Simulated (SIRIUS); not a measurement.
CuO (Tenorite) under changes of volume

One of the cells (10.163 Å³/atom); the others are scaled copies at fixed shape and fractional positions:

```xyz
4
Lattice="2.3447 -1.7134 0.0000 2.3447 1.7134 0.0000 -0.8606 0.0000 5.0594" Properties=species:S:1:pos:R:3 pbc="T T T"
Cu    0.7420   -0.8457    2.5297
Cu    1.1723    0.8457    0.0000
O     1.6421    0.2841    3.8133
O     2.0724   -0.2841    1.2836
```

- Program: SIRIUS 7.12.0
- Functional: PBE
- Potentials or basis: PseudoDojo 0.4.1 PBE standard (scalar relativistic)
- Cutoff: 1254 eV
- Density cutoff: 5016 eV
- k mesh: 10 × 10 × 5
- Occupations: fermi-dirac, width 0.05 eV
- Spin: no spin polarisation

| volume (Å³/atom) | energy over the lowest point (meV/atom) | pressure (GPa) | largest force (eV/Å) |
| --- | --- | --- | --- |
| 9.553 | 49.85 | 18.8 | 0.965 |
| 9.756 | 29.21 | 13.9 | 0.893 |
| 9.959 | ? | ? | ? |
| 10.163 | 5.08 | 5.5 | 0.762 |
| 10.366 | 0.41 | 1.9 | 0.732 |
| 10.569 | 0.00 | -1.2 | 0.722 |
| 10.772 | 3.40 | -4.1 | 0.719 |

What does the run at 9.959 Å³/atom give?

Energy over the lowest point 14.49 meV/atom; pressure 9.4 GPa; largest force 0.825 eV/Å.

Worked out: A Birch-Murnaghan fit of order 3 (a polynomial in V^(-2/3)) to the other rows has its minimum at 10.49 Å³/atom with B0 = V·E''(V) = 162 GPa and B' = 4.7 at fixed shape and positions, which overstates the stiffness. It gives 14.51 meV/atom at 9.959 Å³/atom, against the run's 14.49, and -dE/dV = 9.4 GPa, against 9.4.

Energies are extrapolated to zero smearing.

Caveats: the run has no spin polarisation.

Timing: 7 timed runs behind this (PBE single point; inputs of 4 atoms) took 1.8 to 1.9 min of wall time each (median 1.9 min), on 4 threads of Intel Xeon at 2.6 GHz (Ice Lake). The hosts were shared with other jobs.
